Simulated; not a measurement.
## Na$_{2}$Te: what symmetry allows forces and stress to be

```
Na Te
1.0
     0.00000    3.88428    3.88428
     3.53650    0.14621    3.73808
     3.82906    4.03064   -0.14635
Na Te
2 1
Direct
  0.25270 0.22598 0.27276
  0.75143 0.77402 0.72724
  0.99587 0.00000 0.00000
```

Level of theory: DFT PBEsol, scalar-relativistic, plane waves, PAW.

Settings: cutoff 420 eV, Γ-centred mesh 6×6×6 on the computed 3-atom cell, Gaussian smearing of 0.02 eV; no spin polarisation.

This distorted cell has space group C2, with 2 operations.

Q: Without a calculation: in which directions can each atom feel a force?

A: A force must be left unchanged by every operation that keeps its atom in place, so it lies in the space that those operations leave fixed. Atoms that the group maps onto each other feel forces of one size.
```json
{"atom": "Na1", "site symmetry": "1", "operations at the site": "1", "equivalent to atom": "1", "allowed force (Cartesian)": "any direction"}
{"atom": "Na2", "site symmetry": "1", "operations at the site": "1", "equivalent to atom": "1", "allowed force (Cartesian)": "any direction"}
{"atom": "Te3", "site symmetry": "2", "operations at the site": "2", "equivalent to atom": "3", "allowed force (Cartesian)": "along (0.00, 0.71, 0.71)"}
```

That leaves 4 independent force components of 9, tied by 1 condition that the forces sum to zero, so 3 remain. A relaxation in this cell that keeps the symmetry moves the atoms in these directions alone.

Q: And the stress tensor?

A: It must be invariant under the point group, which leaves 4 independent components: yy = zz. Further linear relations between components hold in this frame.

Q: Do the computed values obey this?

A: Yes. Forces (eV/Å):
```
Na1 -0.031 -0.103  0.077
Na2  0.031  0.077 -0.103
Te3  0.000  0.026  0.026
```

Stress (GPa, compression positive, xx yy zz yz xz xy): -1.62 -2.58 -2.58 0.11 0.59 -0.59. The program imposes the same operations on density, forces and stress, so this confirms the analysis and is no independent test of the calculation.

The PBEsol single point behind this (3 atoms in its input) took 18 s (wall time) on one thread (processor not recorded). Launch command: `dft run input.yaml --threads 1 --pin off --max-ram 1331MiB --backend cpu --events-out ev --progress --plain --runs-dir out`. The program was a development build.
